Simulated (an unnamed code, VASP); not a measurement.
# PbSe (Clausthalite): VASP beside the unnamed code

Aim: how closely do two programs agree when they are given the same cell, functional and k mesh? The cell is taken from a series of runs on this material, whose earlier steps may have relaxed, scaled, displaced or heated it; both programs get it as it stands.

Method: plane waves, with VASP 6.6.1 beside it; LDA, in the unnamed code.

### Step 1. The starting structure

Symmetry: R-3m, No. 166, trigonal system. Conventional cell: a = 4.400 Å, b = 4.400 Å, c = 10.107 Å, α = 90.00°, β = 90.00°, γ = 120.00°. Nearest to Se lie 6 Pb at 3.05 Å. Nearest to Pb lie 6 Se at 3.05 Å. Farther neighbours and most contacts between anions are not listed.

### Step 2. VASP: zone-centre phonons, LDA

Second derivatives magnify differences that forces hide, and they need a tight electronic threshold.

Lines of VASP's logs that name or quote its potential files are left out.

File INCAR:

```
SYSTEM = PbSe
PREC = Accurate
ENCUT = 500
EDIFF = 1E-08
NELM = 120
ISMEAR = 0
SIGMA = 0.01
LREAL = .FALSE.
ALGO = Normal
GGA = CA
NBANDS = 16
LORBIT = 11
LWAVE = .FALSE.
LCHARG = .FALSE.
ISIF = 2
IBRION = 8
LASPH = .TRUE.
GGA_COMPAT = .FALSE.
KPAR = 2
```

File POSCAR:

```
PbSe
1.0
   -0.1292593374      2.9823333247      2.9823333247
    2.9823333247     -0.1292593374      2.9823333247
    2.9823333247      2.9823333247     -0.1292593374
Se Pb
1 1
Direct
    0.5000000000      0.5000000000      0.5000000000
    0.0000000000      0.0000000000      0.0000000000
```

File KPOINTS:

```
Automatic mesh
0
Gamma
12 12 12
0 0 0
```

The projector-augmented-wave data sets are Se and Pb_d (LDA family, release 64).

Started as:

```console
mpirun -np 2 vasp_std
```

Numbers of over 12 decimals in the logs are rounded to 6 here.

The log of the run:

```text
[banner, memory and clock lines left out]
running    2 mpi-ranks, on    1 nodes
 distrk:  each k-point on    1 cores,    2 groups
 distr:  one band on    1 cores,    1 groups

 POSCAR found type information on POSCAR SePb
 POSCAR found :  2 types and       2 ions
 LDA part: xc-table for (Slater(with rela. corr.)+CA(PZ))
 , standard interpolation
 POSCAR, INCAR and KPOINTS ok, starting setup
 FFT: planning ... GRIDC
 FFT: planning ... GRID_SOFT
 FFT: planning ... GRID
 WAVECAR not read
 entering main loop
       N       E                     dE             d eps       ncg     rms          rms(c)
DAV:   1     0.151710871929E+03    0.15171E+03   -0.94491E+03  6064   0.124E+03
DAV:   2     0.958429578470E+00   -0.15075E+03   -0.14649E+03  6592   0.319E+02
DAV:   3    -0.948814067434E+01   -0.10447E+02   -0.10342E+02  7856   0.874E+01
DAV:   4    -0.971232203902E+01   -0.22418E+00   -0.22413E+00  7448   0.152E+01
DAV:   5    -0.972015849524E+01   -0.78365E-02   -0.78363E-02  8696   0.258E+00    0.281E+00
DAV:   6    -0.944760278357E+01    0.27256E+00   -0.72001E-01  9296   0.619E+00    0.162E+00
DAV:   7    -0.943765985640E+01    0.99429E-02   -0.92781E-02  7920   0.155E+00    0.845E-01
DAV:   8    -0.943607869118E+01    0.15812E-02   -0.88555E-03  7848   0.102E+00    0.110E-01
DAV:   9    -0.943579391407E+01    0.28478E-03   -0.19479E-03  9360   0.400E-01    0.436E-02
DAV:  10    -0.943579981153E+01   -0.58975E-05   -0.11028E-04  7056   0.681E-02    0.138E-02
DAV:  11    -0.943579830174E+01    0.15098E-05   -0.14752E-05  8584   0.397E-02    0.583E-03
DAV:  12    -0.943579819651E+01    0.10523E-06   -0.10134E-06  8520   0.131E-02    0.619E-04
DAV:  13    -0.943579820163E+01   -0.51159E-08   -0.79700E-08  7832   0.274E-03
   1 F= -.94357982E+01 E0= -.94357937E+01  d E =-.892722E-05
 Linear response reoptimize wavefunctions to high precision
DAV:   1    -0.943579820148E+01    0.14393E-09   -0.40196E-09  7656   0.446E-04
DAV:   2    -0.943579820149E+01   -0.45475E-11   -0.10597E-10  4696   0.872E-05
 Linear response DOF=           2
 Linear response progress:
  Degree of freedom:   1/  2
       N       E                     dE             d eps       ncg     rms          rms(c)
RMM:   1    -0.852070968811E-01   -0.85207E-01    0.76836E-02 32653   0.125E+00
RMM:   2    -0.843537452399E-01    0.85335E-03   -0.10925E-03 25792   0.334E-01    0.753E-02
RMM:   3    -0.847895481676E-01   -0.43580E-03   -0.47175E-04 28227   0.147E-01    0.296E-02
RMM:   4    -0.851194743256E-01   -0.32993E-03   -0.80243E-05 27531   0.563E-02    0.836E-03
RMM:   5    -0.851740866439E-01   -0.54612E-04   -0.11793E-05 29622   0.254E-02    0.498E-03
RMM:   6    -0.851604911570E-01    0.13595E-04   -0.16184E-06 27078   0.787E-03    0.123E-03
RMM:   7    -0.851654739717E-01   -0.49828E-05   -0.15709E-07 28366   0.283E-03    0.613E-04
RMM:   8    -0.851634954204E-01    0.19786E-05   -0.22406E-08 28185   0.105E-03    0.141E-04
RMM:   9    -0.851628998720E-01    0.59555E-06   -0.48345E-09 29841   0.446E-04    0.473E-05
RMM:  10    -0.851628849091E-01    0.14963E-07   -0.23208E-09 29251   0.175E-04    0.204E-05
RMM:  11    -0.851628801007E-01    0.48084E-08    0.48791E-09 29906   0.784E-05    0.441E-06
 first order change of Fermi-energy   0.11561E-02
 force on displaced ion       1 direction 1 :  -0.288  -0.211  -0.211
 Linear response progress:
  Degree of freedom:   2/  2
       N       E                     dE             d eps       ncg     rms          rms(c)
RMM:   1    -0.333730616261E+00   -0.33373E+00   -0.22487E-01 21100   0.508E+00
RMM:   2    -0.335439808228E+00   -0.17092E-02   -0.82346E-03 24285   0.885E-01    0.417E-02
RMM:   3    -0.335316807420E+00    0.12300E-03   -0.84488E-04 27334   0.234E-01    0.244E-02
RMM:   4    -0.334936911410E+00    0.37990E-03   -0.70864E-05 26279   0.771E-02    0.349E-03
RMM:   5    -0.334968808239E+00   -0.31897E-04   -0.11383E-05 27584   0.270E-02    0.224E-03
RMM:   6    -0.334978715292E+00   -0.99071E-05   -0.22226E-06 27605   0.112E-02    0.574E-04
RMM:   7    -0.334976411628E+00    0.23037E-05   -0.28367E-07 27829   0.365E-03    0.346E-04
RMM:   8    -0.334978221494E+00   -0.18099E-05   -0.62768E-08 27743   0.138E-03    0.377E-05
RMM:   9    -0.334977644507E+00    0.57699E-06   -0.19382E-08 28029   0.584E-04    0.217E-05
RMM:  10    -0.334977818129E+00   -0.17362E-06   -0.98579E-09 28228   0.285E-04    0.619E-06
RMM:  11    -0.334977784924E+00    0.33205E-07   -0.58637E-09 28288   0.157E-04    0.323E-06
RMM:  12    -0.334977778231E+00    0.66925E-08   -0.48184E-09 28489   0.101E-04    0.286E-06
 first order change of Fermi-energy  -0.24850E-03
 force on displaced ion       2 direction 1 :  -0.292  -0.212  -0.212
 Linear response finished
```

From OUTCAR (step 2):

```text
ion  position               nearest neighbor table
   1  0.500  0.500  0.500-   2 3.05   2 3.05   2 3.05   2 3.05   2 3.05   2 3.05
   2  0.000  0.000  0.000-   1 3.05   1 3.05   1 3.05   1 3.05   1 3.05   1 3.05

  LATTYP: Found a trigonal (rhomboedric) cell.
 ALAT       =     4.2196364886
 COS(alpha) =     0.4562298056

 Subroutine GETGRP returns: Found 12 space group operations
 (whereof 12 operations were pure point group operations)

The static configuration has the point symmetry D_3d.

 Found    189 irreducible k-points:

   k-points           NKPTS =    189   k-points in BZ     NKDIM =    189   number of bands    NBANDS=     16

   dimension x,y,z NGX =    32 NGY =   32 NGZ =   32
   dimension x,y,z NGXF=    64 NGYF=   64 NGZF=   64

   ENCUT  =  500.0 eV  36.75 Ry    6.06 a.u.   7.69  7.69  7.69*2*pi/ulx,y,z

   NELECT =      20.0000    total number of electrons

 k-points in reciprocal lattice and weights: Automatic mesh
   0.00000000  0.00000000  0.00000000       0.001
   0.08333333 -0.00000000 -0.00000000       0.003
   0.16666667  0.00000000  0.00000000       0.003
   0.25000000  0.00000000  0.00000000       0.003
   0.33333333  0.00000000  0.00000000       0.003
   0.41666667  0.00000000  0.00000000       0.003
   0.50000000  0.00000000  0.00000000       0.002
   0.08333333  0.08333333 -0.00000000       0.003
   0.16666667  0.08333333  0.00000000       0.007
[...]
-0.41666667  0.50000000  0.41666667       0.003
   0.50000000  0.50000000  0.50000000       0.001

 average (electrostatic) potential at core
       1 -59.0139       2 -92.2076

  Total       -0.4643481     -0.4643481     -0.4643481      0.2510022      0.2510022      0.2510022
  in kB      -13.1679342    -13.1679342    -13.1679342      7.1178932      7.1178932      7.1178932
  external PRESSURE =     -13.1679342 kB  Pullay stress =       0.0000000 kB

  energy-cutoff  :      500.00
  volume of cell :       56.50
      direct lattice vectors                 reciprocal lattice vectors
    -0.129259337  2.982333325  2.982333325    -0.157130004  0.164248824  0.164248824
     2.982333325 -0.129259337  2.982333325     0.164248824 -0.157130004  0.164248824
     2.982333325  2.982333325 -0.129259337     0.164248824  0.164248824 -0.157130004

 POSITION                                       TOTAL-FORCE (eV/Angst)
 -----------------------------------------------------------------------------------
      2.91770      2.91770      2.91770        -0.000000     -0.000000     -0.000000
      0.00000      0.00000      0.00000         0.000000      0.000000      0.000000
 -----------------------------------------------------------------------------------
    total drift:                                0.000000     -0.000000     -0.000000

 Eigenvectors and eigenvalues of the dynamical matrix
 ----------------------------------------------------

   1 f  =    1.743406 THz    10.954140 2PiTHz   58.153751 cm-1     7.210143 meV
             X         Y         Z           dx          dy          dz
      2.917704  2.917704  2.917704     0.490722    0.490722    0.490722
      0.000000  0.000000  0.000000    -0.304180   -0.304180   -0.304180

   2 f  =    0.578899 THz     3.637329 2PiTHz   19.309989 cm-1     2.394132 meV
             X         Y         Z           dx          dy          dz
      2.917704  2.917704  2.917704     0.597009   -0.601364    0.004355
      0.000000  0.000000  0.000000    -0.374077    0.376806   -0.002729

   3 f  =    0.578899 THz     3.637329 2PiTHz   19.309989 cm-1     2.394132 meV
             X         Y         Z           dx          dy          dz
      2.917704  2.917704  2.917704     0.349712    0.342169   -0.691880
      0.000000  0.000000  0.000000    -0.219124   -0.214398    0.433522

   4 f/i=    0.003209 THz     0.020162 2PiTHz    0.107036 cm-1     0.013271 meV
             X         Y         Z           dx          dy          dz
      2.917704  2.917704  2.917704    -0.304180   -0.304180   -0.304180
      0.000000  0.000000  0.000000    -0.490722   -0.490722   -0.490722

   5 f/i=    0.003869 THz     0.024309 2PiTHz    0.129051 cm-1     0.016000 meV
             X         Y         Z           dx          dy          dz
      2.917704  2.917704  2.917704     0.175184    0.255839   -0.431023
      0.000000  0.000000  0.000000     0.279584    0.408307   -0.687891

   6 f/i=    0.003869 THz     0.024309 2PiTHz    0.129051 cm-1     0.016000 meV
             X         Y         Z           dx          dy          dz
      2.917704  2.917704  2.917704     0.396560   -0.349993   -0.046567
      0.000000  0.000000  0.000000     0.632890   -0.558572   -0.074318

 ELASTIC MODULI CONTR FROM IONIC RELAXATION (kBar)
 Direction    XX          YY          ZZ          XY          YZ          ZX
 --------------------------------------------------------------------------------
 XX           0.0000      0.0000      0.0000      0.0000      0.0000      0.0000
 YY           0.0000      0.0000      0.0000      0.0000      0.0000      0.0000
 ZZ           0.0000      0.0000      0.0000      0.0000      0.0000      0.0000
 XY           0.0000      0.0000      0.0000      0.0000      0.0000      0.0000
 YZ           0.0000      0.0000      0.0000      0.0000      0.0000      0.0000
 ZX           0.0000      0.0000      0.0000      0.0000      0.0000      0.0000
 --------------------------------------------------------------------------------
```

### Step 3. The unnamed code: zone-centre phonons, LDA

The unnamed code runs on its PAW soft_1 files.

The same cell, functional (in two slightly different forms), mesh and smearing now go to the unnamed code, which takes its cutoff from its data sets.

File input.yaml:

```yaml
crystal:
  lattice:
    - [-0.1292593374, 2.9823333247, 2.9823333247]
    - [2.9823333247, -0.1292593374, 2.9823333247]
    - [2.9823333247, 2.9823333247, -0.1292593374]
  atoms:
    - { symbol: Se, position: [0.5, 0.5, 0.5] }
    - { symbol: Pb, position: [0.0, 0.0, 0.0] }
kpoints:
  mp_grid: { grid: [12, 12, 12] }
hamiltonian:
  xc: lda
  pseudopotentials: { kind: paw, paw: { folder: soft_1 }, xc_functional: pbe }
scf:
  occupations: { method: gaussian, width: 0.01 }
output:
  eigenvalues: true
phonons:
  method: dfpt
```

Started as:

```console
dft run input.yaml --threads 4 --pin off --max-ram 10240MiB --backend cpu --events-out ev --progress --plain --runs-dir out
```

The log of the run:

```text
Engine: dft, x86_64-unknown-linux-gnu
Pseudopotentials: kind: paw
Pseudopotential: Se, paw, valence charge 16, recommended cutoff 420 eV (normal), soft_1/Se.paw
Pseudopotential: Pb, paw, valence charge 14, recommended cutoff 420 eV (normal), soft_1/Pb.paw
Functional definition: SPW92
  exchange = slater_x
  correlation = pw_c
Crystal: 2 atoms, lattice volume = 56.498 Å³
Basis set: ecut = 420 eV, 1097 PW (Γ), exchange–correlation on 60×60×60 points (8 copies of the dense FFT grid, shifted against one another)
Bands: 19, of which v1, the nominal top of the filled ones, is band 15 counted from 1 (14 counted from 0)
Symmetry: 12 space group operations
k-points: 476 of 1728 (irreducible under 2 space group operations, time reversal used)
Non-local potential: Se, projectors of the file, l = 0: 2, l = 1: 2, l = 2: 3, l = 3: 1
Non-local potential: Pb, projectors of the file, l = 0: 2, l = 1: 2, l = 2: 2, l = 3: 1
PAW form: soft (Blöchl's): semilocal exchange-correlation on the pseudo side does not see the compensation charge
PAW frozen core: Se, regenerated for the run's functional, and the local potential with it (the file was generated under x = pbe(κ = 0.804, μ = 0.219515), c = pbe(β = 0.066725))
PAW frozen core: Pb, regenerated for the run's functional, and the local potential with it (the file was generated under x = pbe(κ = 0.804, μ = 0.219515), c = pbe(β = 0.066725))
PAW one-centre angular grid: Se, 590 points (default); XC on 64 Gauss nodes
PAW one-centre angular grid: Pb, 590 points (default); XC on 64 Gauss nodes
Initial density: superposition of atomic densities (chi_scale 0.1, normalization cell, long waves kept (reshape's long-wave potential 0.00 eV rms))
Initial wavefunctions: pseudopotential atomic-orbital guess
Functional: x = slater, c = lda
SCF iter   1: F=—  HF=-16988.532741 eV  |F-HF|=—  |Δ(HF+E_count)|=         —  Δρ=2.02e-2  dr2=3.67e-1  ethr=3.10e-3  ⟨swp⟩=6.7  Hψ=45537  notcnv=0
preconditioner: auto → none  [insulator: Δε(μ)=0.301 eV  Ē_g=15.191 eV  σ=0.010 eV  W_gap=0.68  n_scr=14 (ndim 8)  ℏωp=22.1 eV  f_vac=0.000  D(μ)=0.19/eV (n_scr^D=0)  ε∞_Penn≈3.1]
SCF iter   2: F=—  HF=-16988.451530 eV  |F-HF|=—  |Δ(HF+E_count)|=   8.12e-2  Δρ=9.82e-3  dr2=8.32e-2  ethr=1.22e-3  ⟨swp⟩=2.0  Hψ=14692  notcnv=0
SCF iter   3: F=—  HF=-16988.429305 eV  |F-HF|=—  |Δ(HF+E_count)|=   2.22e-2  Δρ=9.66e-4  dr2=3.55e-4  ethr=2.77e-4  ⟨swp⟩=2.5  Hψ=12597  notcnv=0
SCF iter   4: F=—  HF=-16988.429084 eV  |F-HF|=—  |Δ(HF+E_count)|=   2.21e-4  Δρ=3.03e-4  dr2=1.94e-5  ethr=1.18e-6  ⟨swp⟩=2.0  Hψ=20312  notcnv=0
SCF iter   5: F=—  HF=-16988.429084 eV  |F-HF|=—  |Δ(HF+E_count)|=   1.39e-7  Δρ=8.67e-5  dr2=2.57e-6  ethr=6.47e-8  ⟨swp⟩=2.0  Hψ=16185  notcnv=0
SCF iter   6: F=—  HF=-16988.429083 eV  |F-HF|=—  |Δ(HF+E_count)|=   7.24e-7  Δρ=2.05e-5  dr2=6.97e-8  ethr=8.58e-9  ⟨swp⟩=2.0  Hψ=15961  notcnv=0
SCF iter   7: F=—  HF=-16988.429083 eV  |F-HF|=—  |Δ(HF+E_count)|=   5.08e-8  Δρ=2.13e-6  dr2=1.81e-9  ethr=2.32e-10  ⟨swp⟩=2.0  Hψ=16179  notcnv=0
SCF iter   8: F=—  HF=-16988.429083 eV  |F-HF|=—  |Δ(HF+E_count)|=  2.95e-10  Δρ=2.18e-7  dr2=1.34e-11  ethr=6.04e-12  ⟨swp⟩=2.9  Hψ=15553  notcnv=0
SCF iter   9: F=-16988.429083 eV  HF=-16988.429083 eV  |F-HF|=3.64e-12  |Δ(HF+E_count)|=  7.28e-12  Δρ=2.10e-8  dr2=1.26e-13  ethr=1.00e-12  ⟨swp⟩=5.2  Hψ=39551  notcnv=0
SCF 1 converged in 9 iterations: F = -16988.429083 eV  dr2 = 1.26e-13
  greatest PAW one-centre occupation: 1.000 electrons in one spin orbital (limit 2), on the Se atom at site 0 (counted from 0), in its partial waves of l = 2
DFPT response loops at Γ: preconditioner auto → Kerker (q_TF=auto, 2.455 Å⁻¹) (partly filled bands, converged f_vac=0.016); β = 1.00, the filter's whole step (`scf.mixing.beta` (0.50) is not read by the response loops under this deck's `scf.mixing.preconditioner`; to damp them name `kerker` or `kerker_dos`, under which they read `scf.mixing.beta`, and type it under 1.00, their step now; both keys bind the ground state too); Broyden in place of MSR1
SCF converged after 9 iterations
Free energy (F): -16988.429083 eV
Harris-Foulkes:  -16988.429083 eV  (|F-HF|=3.64e-12)
Internal energy: -16988.429074 eV  (E = F + TS)
E sigma→0 (E₀):  -16988.429079 eV
Entropy (-TS):   -0.000009 eV (-0.004 meV/atom)
Fermi energy:    8.931135 eV
--- Per-component energies (eV) ---
  E_band       = -432.876624
  E_kinetic    = 403.799706
  E_local      = -3702.853154  (includes V_loc(G=0)·N_el)
  E_nonlocal   = -40.960125
  E_hartree    = 1800.261685
  E_xc         = -290.005430
  E_vxc        = -230.378005  (∫ρ·V_xc dr)
  E_paw        = -12133.245175  (= ΣΔE_a)
  E_vpaw       = -463.008023  (= ΣTr[D̂ρ^β])
  E_aug_tail   = -0.000391  (compensation charges beyond the density's cutoff)
  E_ewald      = -3027.565925
  E_core_change = 2.139736  (= ΣΔE_core)
  E_smearing   = -0.000009  (= −TS)
  E_closure    = -0.000000  (closes the sum)
  Σ components = -16988.429083   (vs F -16988.429083, Δ=0.00e0)
--- Band table (eV; the first three rows and the last of 476) ---
  k-point 0: bands = [... 11 lower, 2.3895, 6.7734, 6.7734, 7.2636, 13.4146, 13.5372, 13.5372, 15.0538]
  k-point 1: bands = [... 11 lower, 2.1964, 6.8002, 6.9147, 7.2755, 12.9061, 13.1704, 13.1942, 15.1177]
  k-point 2: bands = [... 11 lower, 1.7039, 6.8791, 7.2188, 7.3530, 11.9014, 12.4729, 12.5345, 15.1312]
  k-point 475: bands = [... 11 lower, 0.0792, 7.1982, 7.1982, 8.5419, 8.6836, 10.0993, 10.0993, 17.4437]
--- Phonons (Γ-DFPT): 2 representative perturbations + reference, on 476 of 1728 k-points (Σ response iterations 7) ---
  k mesh reduced under 2 symmetry operations, with k and −k counted as one. Each operation leaves every solved perturbation unchanged. A smaller set is not used because it would not reduce the number of displacements times k-points to solve
  ASR residual: 2.601e-5 → 0.000e0 eV/Å²; symmetrization residual: 1.147e-5 eV/Å²
  ASR residual per site (eV/Å²): 4.64e-6 2.60e-5
  Γ frequencies (cm⁻¹): 0.00 0.00 0.00 18.58 18.58 57.15
  non-analytic LO–TO correction: not included (Born effective charges unavailable; polar crystals: no LO–TO splitting at Γ)
```

It took 78 s on 4 threads of AMD EPYC (Zen 3), shared host; peak memory 1.6 GiB.

In the SCF lines HF is the Harris–Foulkes energy and dr2 the Hartree energy of the density residual, in eV; the loop may stop once dr2 is under the threshold and the program's other checks hold. Hψ counts applications of the Hamiltonian.

### Step 4. Side by side

Known differences besides the potentials themselves: the two LDA forms differ slightly; the data sets hold 30 valence electrons in the unnamed code (on its PAW soft_1 files) and 20 in VASP; the cutoff is 420 eV in the unnamed code and 500 eV in VASP; VASP's log shows a relativistic correction to its local exchange, the unnamed code's none. Total energies have different zeros and are not compared.

The two programs side by side:

```csv
quantity,unnamed code,VASP,difference
optical mode 1 to 2 (cm⁻¹),18.6,19.3,-0.7
optical mode 3 (cm⁻¹),57.1,58.2,-1.73 %
```

Modes are paired by rising frequency, not by their patterns, so a pair may set unlike modes beside each other; they are those without the splitting of longitudinal modes.

### Step 5. What came out

| Quantity | Value |
| --- | --- |
| r.m.s. difference of the optical zone-centre modes, each program's sorted by frequency (zone-centre phonons, LDA) | 0.83 cm⁻¹ |
| difference in optical mode 3 (zone-centre phonons, LDA) | -1.7 % |

What this shows: The r.m.s. difference of the optical zone-centre modes, each program's sorted by frequency is 0.83 cm⁻¹ (zone-centre phonons, LDA). The data sets hold unlike numbers of valence electrons (30 in the unnamed code and 20 in VASP), so part of the differences may come from the potentials. Among the rows given in per cent, the largest difference of the zone-centre phonons, LDA pair is in optical mode 3, -1.7 %. Such differences can come from data sets, numerical settings and the points named under the comparisons, not from the functional's error against experiment.

[Lines on the potential files, build, host, timing and source positions are cut from VASP's logs without a mark.]

[Logs are printed without paths, hosts, clocks, repeated set-up lines and the standing remarks that a program may print on its own settings, such as how far it seeks lower states.]

[Hosts, paths, dates, database ids (printed as entryN), source tags and the programs' standing remarks are cut or masked in the printed files.]

[VASP runs that did not converge can be left out without a line of their own.]
